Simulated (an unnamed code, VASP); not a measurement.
One calculation of FeNi (Tetrataenite), two programs

Contents of INCAR:

```
  ALGO = Normal
  EDIFF = 1E-7
  ENCUT = 520
  GGA = PE
  ISIF = 2
  ISMEAR = -1
  ISPIN = 2
  LASPH = True
  LCHARG = False
  LMAXMIX = 4
  LORBIT = 11
  LREAL = False
  LWAVE = False
  MAGMOM = 1 3
  NBANDS = 20
  NELM = 100
  PREC = Accurate
  SIGMA = 0.05
```

File KPOINTS:

```
k-points
0
Gamma
  10 10 8
```

Contents of POSCAR:

```
FeNi
1.0
    2.5330000000      0.0000000000      0.0000000000
    0.0000000000      2.5330000000      0.0000000000
    0.0000000000      0.0000000000      3.5820000000
Ni Fe
1 1
Direct
    0.5003430000      0.4891860000      0.5032510000
    0.0034410000     -0.0071130000      0.0119550000
```

The input input.yaml:

```yaml
crystal:
  lattice:
    - [2.533, 0.0, 0.0]
    - [0.0, 2.533, 0.0]
    - [0.0, 0.0, 3.582]
  atoms:
    - { symbol: Ni, position: [0.500343, 0.489186, 0.503251], spin: 1.0 }
    - { symbol: Fe, position: [0.003441, -0.007113, 0.011955], spin: 3.0 }
hamiltonian:
  xc: pbe
  pseudopotentials: { kind: paw }
magnetization:
  spin_polarized: true
kpoints:
  mp_grid: { grid: [10, 10, 8] }
scf:
  occupations: { method: fermi_dirac, width: 0.05 }
output:
  forces: true
  stress: true
  eigenvalues: true
```

Change from the starting cell: atoms moved at random, drawn with an rms of 0.05 Å.

Alike in both runs: task single point; functional PBE; k mesh 10 × 10 × 8; occupations fermi-dirac, width 0.05 eV; collinear spin, ferromagnetic start.

```csv
,VASP,unnamed code
version,VASP 6.6.1,unnamed code
potentials or method,"VASP PAW PBE potentials, release 64 (Ni, Fe)",unnamed-code PAW
plane-wave cutoff (eV),520,420
valence electrons in the cell,18,34
```

```csv
,VASP,unnamed code,unnamed code less VASP
gap on the k mesh at the Fermi level (eV),none,none,-
pressure (GPa),-2.5,-2.4,+0.08
largest component of the traceless stress (GPa),0.06,0.04,-0.014
rms of the force components (eV/Å),0.149,0.152,+0.0026
net moment per atom (μB),1.65,1.66,+0.003
size of the moment on the site where the two differ most (μB),0.64,0.70,+0.065
```

Site moments also hang on the region over which each program counts them. Atom by atom the forces differ by 0.003 eV/Å (rms over components). A gap of «none» marks a metal or a gap that the smearing closes. The two sets of potentials don't hold the same shells in valence.

How long it took:

|  | VASP | unnamed code |
| --- | --- | --- |
| wall time | not given | 17 s |
| run on | 1 core | 2 threads |
| processor | Intel Xeon Platinum 8488C (Sapphire Rapids) | Intel Xeon 6975P-C (Granite Rapids) |
| launch command | `mpirun -np 1 vasp_std > vasp.out` | `dft run input.yaml --threads 2 --pin off --max-ram 5120MiB --backend cpu --events-out ev --progress --plain --runs-dir out` |

Each run was timed once on a shared host, so it is rough. A time includes anything else that the run computed. The unnamed code was a development build. These times show the scale of the cost.
